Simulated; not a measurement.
A relaxation computed with an electronic-structure code, from input to last step.

```yaml
crystal:
  lattice:
    - [6.5368768565, -1.9440495302, 0.0106685463]
    - [6.5368768565, 1.9440495302, 0.0106685463]
    - [-0.052592933, 0.0, 4.0576053244]
  atoms:
    - { symbol: Nb, position: [0.8533367933, 0.8533367933, 0.935454821] }
    - { symbol: Nb, position: [0.1466632067, 0.1466632067, 0.064545179] }
    - { symbol: O, position: [0.8515344318, 0.8515344318, 0.4931597214] }
    - { symbol: O, position: [0.1484655682, 0.1484655682, 0.5068402786] }
    - { symbol: O, position: [0.0, 0.0, 0.0] }
    - { symbol: O, position: [0.6851149186, 0.6851149186, 0.0043459637] }
    - { symbol: O, position: [0.3148850814, 0.3148850814, 0.9956540363] }
basis:
  ecutwfc: 420
kpoints:
  mp_grid: { grid: [8, 8, 8] }
hamiltonian:
  xc: pbesol
scf:
  occupations: { method: gaussian, width: 0.02 }
output:
  forces: true
  stress: true
  eigenvalues: true
relax:
  adjacent_minimum: "off"
  f_tol: 0.01
  max_steps: 30
  cell: { stress_tol: 0.1, fix: [volume] }
```

```bash
dft run input.yaml --threads 2 --pin off --max-ram 5120MiB --backend cpu --events-out ev --progress --plain --runs-dir out
```

These are results of DFT PBEsol, scalar-relativistic, plane waves, PAW, not measurements.

The volume is held at 1.06 times that of the relaxed cell.

Of 7 frames 6 are shown, positions in Å and forces in eV/Å; the SCF threshold varies from step to step. Steps run on the plane waves of an earlier cell, with a Pulay correction in the pressure. The basis is chosen afresh for the last frame, the zero of the energies, and at times for earlier ones too; energy and pressure can step there, also at an unchanged geometry. Where two frames share a geometry here, they differ by under 2 meV/atom and 0.3 GPa.

```xyz
7
Lattice="6.5369 -1.9441 0.0107 6.5369 1.9441 0.0107 -0.0526 0.0000 4.0576" Properties=species:S:1:pos:R:3:forces:R:3 pbc="T T T" step=1 free_energy_over_end_meV_per_atom=2.94 pressure_GPa=-9.27
Nb   11.1071    0.0000    3.8139    0.0803    0.0000   -0.3976
Nb    1.9140    0.0000    0.2650   -0.0803    0.0000    0.3976
O    11.1068    0.0000    2.0192    0.0026    0.0000    0.5690
O     1.9143    0.0000    2.0597   -0.0026    0.0000   -0.5690
O     0.0000    0.0000    0.0000    0.0000    0.0000    0.0000
O     8.9568    0.0000    0.0323    0.0405    0.0000    0.0498
O     4.0644    0.0000    4.0467   -0.0405    0.0000   -0.0498
7
Lattice="6.5343 -1.9426 0.0112 6.5343 1.9426 0.0112 -0.0523 0.0000 4.0623" Properties=species:S:1:pos:R:3:forces:R:3 pbc="T T T" step=2 free_energy_over_end_meV_per_atom=1.31 pressure_GPa=-8.21
Nb   11.1047    0.0000    3.8380   -0.0024    0.0000   -0.3078
Nb    1.9117    0.0000    0.2466    0.0024    0.0000    0.3078
O    11.1041    0.0000    2.0535    0.0041    0.0000    0.2390
O     1.9122    0.0000    2.0311   -0.0041    0.0000   -0.2390
O     0.0000    0.0000    0.0000    0.0000    0.0000    0.0000
O     8.9567    0.0000    0.0312   -0.0044    0.0000   -0.0200
O     4.0597    0.0000    4.0534    0.0044    0.0000    0.0200
7
Lattice="6.5304 -1.9411 0.0149 6.5304 1.9411 0.0149 -0.0500 0.0000 4.0678" Properties=species:S:1:pos:R:3:forces:R:3 pbc="T T T" step=3 free_energy_over_end_meV_per_atom=0.74 pressure_GPa=-7.73
Nb   11.1005    0.0000    3.8433   -0.0008    0.0000   -0.1653
Nb    1.9103    0.0000    0.2543    0.0008    0.0000    0.1653
O    11.1012    0.0000    2.0661   -0.0029    0.0000    0.0910
O     1.9096    0.0000    2.0314    0.0029    0.0000   -0.0910
O     0.0000    0.0000    0.0000    0.0000    0.0000    0.0000
O     8.9510    0.0000    0.0372    0.0040    0.0000   -0.0249
O     4.0597    0.0000    4.0603   -0.0040    0.0000    0.0249
7
Lattice="6.5056 -1.9363 0.0127 6.5056 1.9363 0.0127 -0.0511 0.0000 4.0935" Properties=species:S:1:pos:R:3:forces:R:3 pbc="T T T" step=4 free_energy_over_end_meV_per_atom=0.12 pressure_GPa=-6.87
Nb   11.0561    0.0000    3.8422   -0.0242    0.0000    0.0137
Nb    1.9040    0.0000    0.2767    0.0242    0.0000   -0.0137
O    11.0584    0.0000    2.0758    0.0010    0.0000   -0.0588
O     1.9017    0.0000    2.0431   -0.0010    0.0000    0.0588
O     0.0000    0.0000    0.0000    0.0000    0.0000    0.0000
O     8.9168    0.0000    0.0363    0.0030    0.0000   -0.0144
O     4.0433    0.0000    4.0826   -0.0030    0.0000    0.0144
7
Lattice="6.4986 -1.9372 0.0088 6.4986 1.9372 0.0088 -0.0535 0.0000 4.0959" Properties=species:S:1:pos:R:3:forces:R:3 pbc="T T T" step=5 free_energy_over_end_meV_per_atom=0.07 pressure_GPa=-7.00
Nb   11.0390    0.0000    3.8319    0.0307    0.0000   -0.0027
Nb    1.9046    0.0000    0.2815   -0.0307    0.0000    0.0027
O    11.0435    0.0000    2.0646   -0.0035    0.0000   -0.0009
O     1.9001    0.0000    2.0489    0.0035    0.0000    0.0009
O     0.0000    0.0000    0.0000    0.0000    0.0000    0.0000
O     8.9073    0.0000    0.0319    0.0020    0.0000   -0.0009
O     4.0364    0.0000    4.0815   -0.0020    0.0000    0.0009
7
Lattice="6.4985 -1.9373 0.0089 6.4985 1.9373 0.0089 -0.0535 0.0000 4.0958" Properties=species:S:1:pos:R:3:forces:R:3 pbc="T T T" step=7 free_energy_over_end_meV_per_atom=0.00 pressure_GPa=-7.00
Nb   11.0398    0.0000    3.8315   -0.0001    0.0000    0.0007
Nb    1.9038    0.0000    0.2820    0.0001    0.0000   -0.0007
O    11.0435    0.0000    2.0642    0.0002    0.0000   -0.0007
O     1.9001    0.0000    2.0493   -0.0002    0.0000    0.0007
O     0.0000    0.0000    0.0000    0.0000    0.0000    0.0000
O     8.9072    0.0000    0.0324   -0.0016    0.0000    0.0003
O     4.0364    0.0000    4.0812    0.0016    0.0000   -0.0003
```

It took 36 s on 2 threads of AMD EPYC 9R45 96-Core Processor (Zen 5), with other jobs on the host, peak memory 0.75 GiB.